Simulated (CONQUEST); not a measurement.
Runs of CONQUEST 1.3 on CdS (Hawleyite). The structure is cubic, space group F-43m (No. 216). Conventional cell: a = 5.833 Å, b = 5.833 Å, c = 5.833 Å, α = 90.00°, β = 90.00°, γ = 90.00°. Cd (site symmetry -43m) is surrounded by 4 S at 2.53 Å. S (site symmetry -43m) is surrounded by 4 Cd at 2.53 Å. 

```tsv
task	level	potentials or basis	spin	fixed moment (μB)	cell	k mesh	smearing	other keys	gap on the mesh (eV)	pressure (GPa)	moment (μB)
single point	PBEint	PseudoDojo NC PBEsol, DZP, grid cutoff 80 Ha	off	-	as given	6 × 6 × 4	fermi-dirac 0.1 eV	-	(a)	(b)	-
single point	PBEsol	PseudoDojo NC LDA, DZP, grid cutoff 120 Ha	collinear, antiferromagnetic start	-	volume scaled by 0.96	4 × 4 × 3	methfessel-paxton of order 2 0.05 eV	-	1.31	3.4	0.00
single point	LDA-VWN	PseudoDojo NC LDA, DZP, multi-site functions of range 10 bohr, grid cutoff 80 Ha	collinear, ferromagnetic start	1	as given	5 × 5 × 4	fermi-dirac 0.05 eV	-	-	1.7	1.00
single point	LDA	PseudoDojo NC LDA, SZP, grid cutoff 100 Ha	collinear, random start	-	volume scaled by 0.88	7 × 7 × 5	fermi-dirac 0.05 eV	SC.LinearMixingFactor = 0.9	1.69	12.0	0.00
```

Task: Fill in the values left out.

Result: (a) 1.28; (b) 2.0.

Caveats: the basis of atomic orbitals isn't converged, which shifts pressures, moduli and gaps; the potentials were made for another functional, which shifts forces and pressure (some runs); an odd mesh through Γ misses points on the zone boundary, where band edges often lie (some runs); multi-site functions contract the basis, which raises the energy a little and makes forces and stress less exact (some runs); the total moment is fixed, so each spin has its own Fermi level (some runs); the atomic basis is small (some runs).

A k mesh can miss the band edges, and the runs leave out spin-orbit coupling on Cd.

Runs at the PBE level aren't shown here.

Run times: 4 timed runs behind this took 29 s to 8.5 min of wall time each, on one thread of AMD EPYC 9R45 (Zen 5) or Intel Xeon Platinum 8175M (Skylake/Cascade Lake). Of these: PBEsol single point, 29 s; PBEint single point, 45 s; LDA-VWN single point, 8.5 min. Launch command: `Conquest`. The times give a sense of scale, and aren't a controlled comparison. The hosts were shared, so the times are rough.
